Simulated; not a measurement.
# YAu: one crystal by all-electron and frozen-core methods

Does the method matter for YAu? The same cell, functional and mesh are run with LAPW, all electrons, frozen-core PAW and all-electron PAW on datasets made for the crystal.

Program: an electronic-structure code. Level of theory: DFT PBE, scalar-relativistic. These are calculated values, not measurements.

## 1. The starting structure

It takes space group Pm-3m (No. 221, cubic). The conventional cell has a = 3.587 Å, b = 3.587 Å, c = 3.587 Å, α = 90.00°, β = 90.00°, γ = 90.00°. Y (site symmetry m-3m) is surrounded by 8 Au at 3.11 Å. Around Au (site symmetry m-3m) lie 8 Y at 3.11 Å.

As a file:

```xyz
2
Lattice="3.5866 0.0000 0.0000 0.0000 3.5866 0.0000 0.0000 0.0000 3.5866" Properties=species:S:1:pos:R:3 pbc="T T T"
Y     1.7933    1.7933    1.7933
Au    0.0000    0.0000    0.0000
```

Structure from a Materials Project entry, not relaxed further.

Atoms are numbered in the order of the input: Y1, Au2.

## 2. LAPW, all electrons

File input.yaml:

```yaml
crystal:
  lattice:
    - [3.5866487, 0.0, 0.0]
    - [0.0, 3.5866487, 0.0]
    - [0.0, 0.0, 3.5866487]
  atoms:
    - { symbol: "Y", position: [0.5, 0.5, 0.5] }
    - { symbol: Au, position: [0.0, 0.0, 0.0] }
kpoints:
  mp_grid: { grid: [10, 10, 10] }
  band_path:
    path:
      - [0.0, 0.0, 0.0]
      - [0.0, 0.5, 0.0]
      - [0.5, 0.5, 0.0]
      - [0.0, 0.0, 0.0]
      - [0.5, 0.5, 0.5]
      - [0.0, 0.5, 0.0]
      - [0.5, 0.5, 0.5]
      - [0.5, 0.5, 0.0]
    npoints: 8
scf:
  occupations: { method: fermi_dirac, width: 0.03 }
hamiltonian:
  xc: pbe
  pseudopotentials: { kind: all_electron, lapw: { basis_error: 0.00025 } }
output:
  forces: true
  stress: true
  eigenvalues: true
  populations: true
  dos: { projected: true, de: 0.2, e_range: [-14, 8] }
```

Command:

```sh
$ dft run input.yaml --threads 1 --pin off --max-ram 2048MiB --backend cpu --events-out ev --progress --plain --runs-dir out
```

Log (excerpt; [...] marks lines left out):

```text
Y: projections on atomic orbitals take those of the free atom 1s2 2s2 2p6 3s2 3p6 3d10 4s2 4p6 4d1 5s2, of charge +0.00 (hamiltonian.pseudopotentials.projection_atoms)
Au: projections on atomic orbitals take those of the free atom 1s2 2s2 2p6 3s2 3p6 3d10 4s2 4p6 4d10 4f14 5s2 5p6 5d10 6s1, of charge +0.00 (hamiltonian.pseudopotentials.projection_atoms)
LAPW: plane waves up to 7.599 Å⁻¹, error target 2.5e-4 eV per atom; small_component_spin mean_spin; Y in spheres of 1.492 Å, 27 of its electrons in bands, Dirac shells []; Au in spheres of 1.614 Å, 33 of its electrons in bands, Dirac shells []
[...]
Pseudopotentials: kind: all_electron
Pseudopotential: Y, LAPW, valence charge 27, Koelling and Harmon's equation, gaussian nucleus
Pseudopotential: Au, LAPW, valence charge 33, Koelling and Harmon's equation, gaussian nucleus
Functional definition: PBE
[...]
Crystal: 2 atoms, lattice volume = 46.139 Å³
Basis set: ecut = 220.0327704302331 eV, 341 PW (Γ), exchange–correlation at level 2
Bands: 36, of which v1, the nominal top of the filled ones, is band 30 counted from 1 (29 counted from 0)
Symmetry: 48 space group operations
Space group: Pm-3m (ITA 221), of the structure as read, at distance tolerance 3.6e-5 Å
k-points: 56 of 1000
[...]
SCF iter   1: F=—  HF=-609346.767683 eV  |F-HF|=—  |Δ(HF+E_count)|=         —  Δρ=1.98e-2  dr2=1.65e-1  ethr=2.75e-4  ⟨swp⟩=2.8  Hψ=12633  notcnv=0
[...]
the basis was enlarged: its passes take 441.6 KiB over the memory plan, 1 of 1 planned eigensolver slots
[...]
SCF iter   9: F=-609345.958561 eV  HF=-609345.958561 eV  |F-HF|=2.43e-8  |Δ(HF+E_count)|=   1.53e-6  Δρ=1.40e-5  dr2=9.70e-8  ethr=2.12e-9  ⟨swp⟩=2.0  Hψ=6062  notcnv=0
[...]
NSCF: frozen V_eff on 57 k-points
SCF converged after 9 iterations
Free energy (F): -609345.958561 eV
[...]
E sigma→0 (E₀):  -609345.957755 eV
Entropy (-TS):   -0.001612 eV (-0.806 meV/atom)
Fermi energy:    17.501767 eV
[...]
--- Forces (eV/Å), atoms counted from 1 ---
  atom   1  Y     -0.00000000    -0.00000000    -0.00000000
  atom   2  Au    -0.00000000     0.00000000    -0.00000000
[...]
--- Stress (GPa, compression-positive) ---
        1.545918       0.000000       0.000000
        0.000000       1.545918       0.000000
        0.000000       0.000000       1.545918
  P = ⅓ Tr σ = 1.5459 GPa (15.459 kbar)
--- Band table (eV; the first three rows and the last of 56) ---
[...]
--- Löwdin populations: 2 sites ---
  site symbol       q [e]
     0      Y     39.0812
     1     Au     78.6811
  spilling = 0.002015 (of n_electrons = 118.000000)
```

Run time: 16 s. Hardware: 1 thread, shared host.

In short: pressure 1.55 GPa; no gap.

At the corners of the path (eV, zero at the Fermi level):

| point | band 27 | band 28 | band 29 | band 30 | band 31 | band 32 | band 33 |
| --- | --- | --- | --- | --- | --- | --- | --- |
| Γ | -4.38 | -4.38 | -4.38 | 0.88 | 0.88 | 4.35 | 4.35 |
| X | -4.55 | -4.23 | -3.28 | -2.96 | 0.02 | 1.36 | 1.36 |
| M | -4.91 | -3.71 | -2.75 | 0.19 | 0.19 | 1.38 | 3.65 |
| Γ | -4.38 | -4.38 | -4.38 | 0.88 | 0.88 | 4.35 | 4.35 |
| R | -3.68 | -3.68 | -1.71 | -1.71 | -1.71 | -0.05 | 5.30 |
| X | -4.55 | -4.23 | -3.28 | -2.96 | 0.02 | 1.36 | 1.36 |
| R | -3.68 | -3.68 | -1.71 | -1.71 | -1.71 | -0.05 | 5.30 |
| M | -4.91 | -3.71 | -2.75 | 0.19 | 0.19 | 1.38 | 3.65 |

States per cell, counted by energy window (eV from the Fermi level, on a grid of 0.20 eV):

| from | to | total | Au 5d | Y 4d | Au 6s | Y 5s |
| --- | --- | --- | --- | --- | --- | --- |
| -8 | -7 | 0.02 | 0.00 | 0.00 | 0.01 | 0.01 |
| -7 | -6 | 0.24 | 0.01 | 0.01 | 0.10 | 0.10 |
| -6 | -5 | 3.00 | 2.07 | 0.33 | 0.37 | 0.20 |
| -5 | -4 | 6.94 | 6.29 | 0.39 | 0.15 | 0.05 |
| -4 | -3 | 1.40 | 0.87 | 0.17 | 0.26 | 0.08 |
| -3 | -2 | 0.47 | 0.15 | 0.15 | 0.13 | 0.03 |
| -2 | -1 | 0.51 | 0.04 | 0.27 | 0.03 | 0.13 |
| -1 | 0 | 1.34 | 0.11 | 0.79 | 0.04 | 0.23 |
| 0 | 1 | 2.08 | 0.14 | 1.61 | 0.04 | 0.03 |
| 1 | 2 | 1.58 | 0.06 | 1.33 | 0.05 | 0.06 |
| 2 | 3 | 1.65 | 0.06 | 1.25 | 0.07 | 0.11 |
| 3 | 4 | 2.31 | 0.11 | 1.84 | 0.04 | 0.09 |
| 4 | 5 | 0.63 | 0.02 | 0.40 | 0.05 | 0.06 |

## 3. Frozen-core PAW

Changes to input.yaml since step 2:

```diff
@@ -25,3 +25,3 @@
   xc: pbe
-  pseudopotentials: { kind: all_electron, lapw: { basis_error: 0.00025 } }
+  pseudopotentials: { kind: paw }
 output:
@@ -30,3 +30,9 @@
   eigenvalues: true
+  efg: { contact_densities: true }
   populations: true
+  bader: true
   dos: { projected: true, de: 0.2, e_range: [-14, 8] }
+  write_density: true
+  write_potential: true
+  elf: true
+  volumetric_format: npy
```

Command:

```sh
$ dft run input.yaml --threads 1 --pin off --max-ram 2048MiB --backend cpu --events-out ev --progress --plain --runs-dir out
```

Log:

```text
Y, Au: output.efg is read without spin–orbit coupling, which moves field gradients at and beside such atoms by some per cent and up to a factor of two; PAW files take it under magnetization.noncollinear and magnetization.spin_orbit
Engine: dft
Pseudopotentials: kind: paw
Pseudopotential: Y, paw, valence charge 11, recommended cutoff 420 eV (normal)
Pseudopotential: Au, paw, valence charge 19, recommended cutoff 420 eV (normal)
Functional definition: PBE
  parameter kappa = 0.804
  parameter beta = 0.06672455060314922
  exchange = pbe_x(kappa = kappa, mu = beta*pi^2/3)
  correlation = pbe_c(beta = beta)
Crystal: 2 atoms, lattice volume = 46.139 Å³
Basis set: ecut = 420 eV, 895 PW (Γ), exchange–correlation on 48×48×48 points (8 copies of the dense FFT grid, shifted against one another)
Bands: 19, of which v1, the nominal top of the filled ones, is band 15 counted from 1 (14 counted from 0)
Symmetry: 48 space group operations
Space group: Pm-3m (ITA 221), of the structure as read, at distance tolerance 3.6e-5 Å
k-points: 56 of 1000
Non-local potential: Y, projectors of the file, l = 0: 3, l = 1: 2, l = 2: 2, l = 3: 1
Non-local potential: Au, projectors of the file, l = 0: 3, l = 1: 2, l = 2: 2, l = 3: 1
PAW form: soft (Blöchl's): semilocal exchange-correlation on the pseudo side does not see the compensation charge
PAW one-centre angular grid: Y, 590 points (default); XC on 64 Gauss nodes
PAW one-centre angular grid: Au, 590 points (default); XC on 64 Gauss nodes
Initial density: superposition of atomic densities (neutral atoms: chi_scale 0, normalization atom), corrected by the library's trained network
Initial wavefunctions: pseudopotential atomic-orbital guess
Functional: x = pbe(κ = 0.804, μ = 0.2195149727645171), c = pbe(β = 0.06672455060314922)
SCF iter   1: F=—  HF=-16999.748062 eV  |F-HF|=—  |Δ(HF+E_count)|=         —  Δρ=1.58e-3  dr2=1.51e-3  ethr=1.77e-3  ⟨swp⟩=5.2  Hψ=4383  notcnv=0
preconditioner: auto → Resta (q_TF=auto, 2.539 Å⁻¹)  ε∞=5.1  [insulator: Δε(μ)=0.088 eV  Ē_g=12.011 eV  σ=0.030 eV  W_gap=0.59  n_scr=18 (ndim 8)  ℏωp=24.4 eV  f_vac=0.000  D(μ)=0.45/eV (n_scr^D=0)  ε∞_Penn≈5.1]
SCF iter   2: F=—  HF=-16999.749318 eV  |F-HF|=—  |Δ(HF+E_count)|=   1.26e-3  Δρ=9.06e-4  dr2=4.69e-4  ethr=5.02e-6  ⟨swp⟩=2.0  Hψ=1925  notcnv=0
SCF iter   3: F=—  HF=-16999.749231 eV  |F-HF|=—  |Δ(HF+E_count)|=   8.70e-5  Δρ=1.39e-4  dr2=7.53e-6  ethr=1.56e-6  ⟨swp⟩=2.2  Hψ=1557  notcnv=0
SCF iter   4: F=—  HF=-16999.749208 eV  |F-HF|=—  |Δ(HF+E_count)|=   2.30e-5  Δρ=4.97e-5  dr2=9.90e-7  ethr=2.51e-8  ⟨swp⟩=2.2  Hψ=1607  notcnv=0
iter 5 did not close the SCF: its close was put off for the readings that it lacked (scf_convergence_deferred on its scf_iter line)
SCF iter   5: F=-16999.749207 eV  HF=-16999.749207 eV  |F-HF|=3.73e-8  |Δ(HF+E_count)|=   1.42e-7  Δρ=1.32e-5  dr2=8.56e-8  ethr=3.30e-9  ⟨swp⟩=2.1  Hψ=1816  notcnv=0
SCF iter   6: F=-16999.749207 eV  HF=-16999.749207 eV  |F-HF|=1.24e-10  |Δ(HF+E_count)|=  5.93e-10  Δρ=3.24e-6  dr2=4.67e-9  ethr=2.85e-10  ⟨swp⟩=5.6  Hψ=5866  notcnv=0
SCF 1 converged in 6 iterations: F = -16999.749207 eV  dr2 = 4.67e-9
NSCF: frozen V_eff on 57 k-points
SCF converged after 6 iterations
Free energy (F): -16999.749207 eV
Harris-Foulkes:  -16999.749207 eV  (|F-HF|=1.24e-10)
Internal energy: -16999.747592 eV  (E = F + TS)
E sigma→0 (E₀):  -16999.748400 eV
Entropy (-TS):   -0.001615 eV (-0.808 meV/atom)
Fermi energy:    14.780975 eV
--- Per-component energies (eV) ---
  E_band       = -396.424491
  E_kinetic    = 909.921446
  E_local      = -2819.749458  (includes V_loc(G=0)·N_el)
  E_nonlocal   = 120.493371
  E_hartree    = 1141.319534
  E_xc         = -402.993522
  E_vxc        = -476.436756  (∫ρ·V_xc dr)
  E_paw        = -12530.574010  (= ΣΔE_a)
  E_vpaw       = -413.296551  (= ΣTr[D̂ρ^β])
  E_aug_tail   = 0.001378  (compensation charges beyond the density's cutoff)
  E_ewald      = -3418.166332
  E_smearing   = -0.001615  (= −TS)
  E_closure    = 0.000000  (closes the sum)
  Σ components = -16999.749207   (vs F -16999.749207, Δ=0.00e0)
--- Forces (eV/Å), atoms counted from 1 ---
  atom   1  Y      0.00000000    -0.00000000     0.00000000
  atom   2  Au    -0.00000000     0.00000000     0.00000000
  max |Σ_I F_I| component: 3.29e-30 eV/Å
--- Stress (GPa, compression-positive) ---
        1.551435       0.000000       0.000000
        0.000000       1.551435       0.000000
        0.000000      -0.000000       1.551435
  P = ⅓ Tr σ = 1.5514 GPa (15.514 kbar)
--- PAW observables at the nuclei: V_zz in 10²¹ V/m², potentials from the cell's mean, atoms counted from 1 ---
  atom   1  Y  V_zz =    +0.000000   η = 0.0000   by run symmetry: forbidden
            electrostatic potential = -5720.665594 V   contact ρ = 443904.515025 e/Å³
  atom   2  Au V_zz =    +0.000000   η = 0.0000   by run symmetry: forbidden
            electrostatic potential = -16454.785666 V   contact ρ = 13078924.332606 e/Å³
--- Band table (eV; the first three rows and the last of 56) ---
  k-point 0: bands = ["-91.2926", "-42.6940", "-42.6940", "-42.6940", "-28.3122", "-8.1679", "-8.1679", "-8.1679", "7.3225", "9.2136", "9.2136", "10.3981", "10.3981", "10.3981", "15.6632", "15.6632", "19.1302", "19.1302", "19.1302"]
  k-point 1: bands = ["-91.2926", "-42.6947", "-42.6940", "-42.6940", "-28.3099", "-8.2010", "-8.1659", "-8.1659", "7.4828", "9.2503", "9.2956", "10.3811", "10.3811", "10.4125", "15.5842", "15.6568", "18.4103", "18.4103", "19.0812"]
  k-point 2: bands = ["-91.2925", "-42.6964", "-42.6939", "-42.6939", "-28.3040", "-8.2863", "-8.1606", "-8.1606", "7.9391", "9.3504", "9.5268", "10.3381", "10.3381", "10.4507", "15.3742", "15.3852", "17.4803", "17.4803", "18.9185"]
  k-point 55: bands = ["-91.2923", "-42.6997", "-42.6997", "-42.6997", "-28.2464", "-8.4144", "-8.4144", "-8.4144", "9.8261", "9.8261", "9.8261", "11.1011", "11.1011", "13.0720", "13.0720", "13.0720", "14.7376", "20.0804", "20.0804"]
--- Löwdin populations: 2 sites ---
  site symbol       q [e]
     0      Y     11.0706
     1     Au     18.6809
  spilling = 0.008284 (of n_electrons = 30.000000)
--- Bader charges: 2 sites ---
  site symbol  charge [e]  shift [e]
     0      Y      1.6238     0.0000
     1     Au     -1.6238     0.0000
  estimated error of the sums over rays = 2.5e-4 e
```

Run time: 9.2 s. Hardware: 1 thread, shared host.

Read from it: pressure 1.55 GPa; no gap.

| atom | Bader charge (e) | basin volume (Å³) |
| --- | --- | --- |
| Y1 | +1.62 | 16.11 |
| Au2 | -1.62 | 30.03 |

Density in a lattice plane of the grid's cell (edges 3.59 and 3.59 Å, at 0.000 of the third edge), which holds Au.

Values in e/Å³, 12 rows by 12 columns:
```
11.41  8.76  4.25  1.22  0.35  0.18  0.13  0.18  0.35  1.22  4.25  8.76
 5.60  4.25  1.83  0.63  0.25  0.16  0.13  0.16  0.25  0.63  1.83  4.25
 1.61  1.22  0.63  0.34  0.19  0.13  0.11  0.13  0.19  0.34  0.63  1.22
 0.40  0.35  0.25  0.19  0.13  0.11  0.10  0.11  0.13  0.19  0.25  0.35
 0.19  0.18  0.16  0.13  0.11  0.09  0.08  0.09  0.11  0.13  0.16  0.18
 0.13  0.13  0.13  0.11  0.10  0.08  0.08  0.08  0.10  0.11  0.13  0.13
 0.19  0.18  0.16  0.13  0.11  0.09  0.08  0.09  0.11  0.13  0.16  0.18
 0.40  0.35  0.25  0.19  0.13  0.11  0.10  0.11  0.13  0.19  0.25  0.35
 1.61  1.22  0.63  0.34  0.19  0.13  0.11  0.13  0.19  0.34  0.63  1.22
 5.60  4.25  1.83  0.63  0.25  0.16  0.13  0.16  0.25  0.63  1.83  4.25
11.41  8.76  4.25  1.22  0.35  0.18  0.13  0.18  0.35  1.22  4.25  8.76
15.09 11.41  5.60  1.61  0.40  0.19  0.13  0.19  0.40  1.61  5.60 11.41
```
Columns run along the first of these edges and rows up along the second, over one cell in 12 and 12 even steps from the bottom left corner. Atoms in the plane (fractional): Au at (0.00, 0.00).

ELF in the same plane.

Values, 12 rows by 12 columns:
```
0.69 0.62 0.52 0.39 0.30 0.29 0.27 0.29 0.30 0.39 0.52 0.62
0.56 0.52 0.44 0.35 0.33 0.31 0.29 0.31 0.33 0.35 0.44 0.52
0.42 0.39 0.35 0.34 0.36 0.31 0.28 0.31 0.36 0.34 0.35 0.39
0.30 0.30 0.33 0.36 0.34 0.26 0.21 0.26 0.34 0.36 0.33 0.30
0.27 0.29 0.31 0.31 0.26 0.17 0.12 0.17 0.26 0.31 0.31 0.29
0.26 0.27 0.29 0.28 0.21 0.12 0.09 0.12 0.21 0.28 0.29 0.27
0.27 0.29 0.31 0.31 0.26 0.17 0.12 0.17 0.26 0.31 0.31 0.29
0.30 0.30 0.33 0.36 0.34 0.26 0.21 0.26 0.34 0.36 0.33 0.30
0.42 0.39 0.35 0.34 0.36 0.31 0.28 0.31 0.36 0.34 0.35 0.39
0.56 0.52 0.44 0.35 0.33 0.31 0.29 0.31 0.33 0.35 0.44 0.52
0.69 0.62 0.52 0.39 0.30 0.29 0.27 0.29 0.30 0.39 0.52 0.62
0.80 0.69 0.56 0.42 0.30 0.27 0.26 0.27 0.30 0.42 0.56 0.69
```
Columns run along the first of these edges and rows up along the second, over one cell in 12 and 12 even steps from the bottom left corner. Atoms in the plane (fractional): Au at (0.00, 0.00).

Both are smooth fields of the valence electrons: close to the nuclei they are not physical.

## 4. All-electron PAW on datasets made for the crystal

Changes to input.yaml since step 3:

```diff
@@ -25,3 +25,3 @@
   xc: pbe
-  pseudopotentials: { kind: paw }
+  pseudopotentials: { kind: all_electron, datasets: crystal }
 output:
@@ -31,8 +31 @@
   efg: { contact_densities: true }
-  populations: true
-  bader: true
-  dos: { projected: true, de: 0.2, e_range: [-14, 8] }
-  write_density: true
-  write_potential: true
-  elf: true
-  volumetric_format: npy
```

Command:

```sh
$ dft run input.yaml --threads 1 --pin off --max-ram 2048MiB --backend cpu --events-out ev --progress --plain --runs-dir out
```

Log (excerpt; [...] marks lines left out):

```text
[...]
band count auto-derived: 21 (N_el = 30.0; filled up to band 15; 19 by the electrons, moments and atoms)
Y, Au: output.efg is read without spin–orbit coupling, which moves field gradients at and beside such atoms by some per cent and up to a factor of two; PAW files take it under magnetization.noncollinear and magnetization.spin_orbit
[...]
Pseudopotentials: kind: all_electron
Pseudopotential: Y, paw, valence charge 11, recommended cutoff 260 eV (normal), Koelling and Harmon's equation, gaussian nucleus
Pseudopotential: Au, paw, valence charge 19, recommended cutoff 260 eV (normal), Koelling and Harmon's equation, gaussian nucleus
Functional definition: PBE
[...]
Crystal: 2 atoms, lattice volume = 46.139 Å³
Basis set: ecut = 260 eV, 461 PW (Γ), exchange–correlation on 40×40×40 points (8 copies of the dense FFT grid, shifted against one another)
[...]
  atom   1  Y      0.00000000    -0.00000000     0.00000000
  atom   2  Au    -0.00000000    -0.00000000    -0.00000000
[...]
--- Stress (GPa, compression-positive) ---
        1.546352       0.000000       0.000000
        0.000000       1.546352       0.000000
        0.000000       0.000000       1.546352
  P = ⅓ Tr σ = 1.5464 GPa (15.464 kbar)
--- PAW observables at the nuclei: V_zz in 10²¹ V/m², potentials from the cell's mean, atoms counted from 1 ---
  atom   1  Y  V_zz =    -0.000000   η = 0.0000   by run symmetry: forbidden
            electrostatic potential = -5720.624949 V   contact ρ = 443973.492037 e/Å³
  atom   2  Au V_zz =    -0.000000   η = 0.0000   by run symmetry: forbidden
            electrostatic potential = -16454.796988 V   contact ρ = 13071126.917527 e/Å³
--- Band table (eV; the first three rows and the last of 56) ---
  k-point 0: bands = ["-88.5712", "-39.9684", "-39.9684", "-39.9684", "-25.5915", "-5.4473", "-5.4473", "-5.4473", "10.0430", "11.9344", "11.9344", "13.1197", "13.1197", "13.1197", "18.3844", "18.3844", "21.8514", "21.8514", "21.8514"]
[...]
```

It took 11 s on 1 thread, shared host.

This run gives: pressure 1.55 GPa; no gap.

| atom | contact density (e/Å³) |
| --- | --- |
| Y1 | 443973.5 |
| Au2 | 1.307113e+07 |

## 5. Comparison

| method | pressure (GPa) | SCF cycles, all passes |
| --- | --- | --- |
| LAPW | 1.55 | 9 |
| PAW | 1.55 | 6 |
| crystal datasets | 1.55 | 10 |

## 6. What came out

| quantity | value |
| --- | --- |
| pressure | LAPW 1.55, PAW 1.55, crystal datasets 1.55 GPa |
| gap (LAPW) | none |
| Bader charges (PAW) | Y1 +1.62, Au2 -1.62 e |

**Reading.** At this geometry the cell is under compression of 1.5 GPa, so it would expand if let go. Bands cross the Fermi level: the crystal is a metal at this level. Within 0.3 eV of the Fermi level the largest projected share is Y 4d (79 %). The projection holds only the free atom's occupied shells (Y 5s, Y 4d, Au 6s, Au 5d in this range). In pressure, PAW differs from LAPW by less than 0.01 GPa. The price, with the outputs that each input asks for: 16 s for LAPW against 9.2 s for PAW, about 1.8 to one. Spin-orbit coupling is left out, though the cell holds Au; in elements this heavy it can shift bands and gaps by tenths of an eV.
